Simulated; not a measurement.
Crystal: TiBr2.

```
Br Ti
1.0
     3.62900    0.00000    0.00000
    -1.81450    3.14281    0.00000
     0.00000    0.00000    6.49200
Br Ti
2 1
Cartesian
  1.8145 1.0476 4.8690
  0.0000 2.0952 1.6230
  0.0000 0.0000 0.0000
```

Base run:

| Property | Result |
| --- | --- |
| Program | unnamed code |
| Functional | PBEsol |
| Potentials or basis | built-in PAW |
| Cutoff | 420 eV |
| Density cutoff | 1680 eV |
| k mesh | 8 × 8 × 4 |
| Occupations | fermi-dirac, width 0.05 eV |
| Spin | no spin polarisation |
| Hubbard terms | Ti d U = 4 eV |

Its results: band gap on the k mesh none (metal or under the smearing width); pressure -0.4 GPa; largest force 0.200 eV/Å.

Question: The run is repeated on the same cell with these changes: hubbard terms from Ti d U = 4 eV to Ti d U = 5 eV. What comes out?

Answer: Band gap on the k mesh none (metal or under the smearing width); pressure 0.7 GPa; largest force 0.111 eV/Å.

Caveats: the cell's inner coordinates are idealised or old, which leaves forces on the atoms; this functional lacks dispersion, which binds the layers, so the pressure and a relaxed spacing across them are unreliable; U without spin polarisation on a metal has little footing; the PAW data sets come from PBE, with cores solved anew for the run's functional, which leaves a small shift of forces and pressure.

Not every run made on this cell is shown here.

Timing: of two timed runs behind this (PBEsol+U band structure; inputs of 3 atoms), the shorter took 3.8 s of wall time and the longer 4.4 s, on 2 threads of Intel Xeon Platinum 8488C (Sapphire Rapids). Launch command: `dft run input.yaml --threads 2 --pin off --max-ram 5632MiB --backend cpu --events-out ev --progress --plain --runs-dir out`. The hosts were shared with other jobs. The program was a development build.
